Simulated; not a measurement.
# Li$_{3}$Tl$_{2}$Cd: what symmetry allows forces and stress to be

```
CELL_PARAMETERS angstrom
3.42020 -0.02693 -0.03379
-0.02693 3.41017 -0.00493
-0.10230 -0.01494 10.23084
ATOMIC_POSITIONS crystal
Li 0.07171 0.90708 0.82765
Li 0.92829 0.09292 0.17235
Li 0.00000 0.00000 0.50000
Tl 0.49354 0.48945 0.33673
Tl 0.50646 0.51055 0.66327
Cd 0.50000 0.50000 0.00000
```

All numbers below come from DFT PBE, scalar-relativistic, plane waves, PAW.

Cutoff 420 eV; k points 10×10×4 on the computed 6-atom cell (Γ-centred); Gaussian smearing, width 0.10 eV; no spin polarisation.

This distorted cell has space group P-1, with 2 operations.

Q: Without a calculation: in which directions can each atom feel a force?

A: A force must be left unchanged by every operation that keeps its atom in place, so it lies in the space that those operations leave fixed. Atoms that the group maps onto each other feel forces of one size.
```tsv
atom	site symmetry	operations at the site	equivalent to atom	allowed force (Cartesian)
Li1	1	1	1	any direction
Li2	1	1	1	any direction
Li3	-1	2	3	none
Tl4	1	1	4	any direction
Tl5	1	1	4	any direction
Cd6	-1	2	6	none
```

That leaves 6 independent force components of 18. A relaxation in this cell that keeps the symmetry moves the atoms in these directions alone.

Q: And the stress tensor?

A: It must be invariant under the point group, which leaves 6 independent components.

Q: Do the computed values obey this?

A: Yes. Forces (eV/Å):
```
Li1 -0.453  0.599  0.180
Li2  0.453 -0.599 -0.180
Li3  0.000  0.000  0.000
Tl4 -0.195  0.333  0.011
Tl5  0.195 -0.333 -0.011
Cd6  0.000  0.000  0.000
```

Stress (GPa, compression positive, xx yy zz yz xz xy): 1.79 1.37 1.78 0.33 0.27 -0.49. The program imposes the same operations on density, forces and stress, so this confirms the analysis and is no independent test of the calculation.

Spin–orbit coupling is left out, which can shift energies with elements as heavy as these.

Cost: the PBE single point behind this (6 atoms in its input) took 64 s (wall time) on one thread (processor not recorded). The program was a development build.
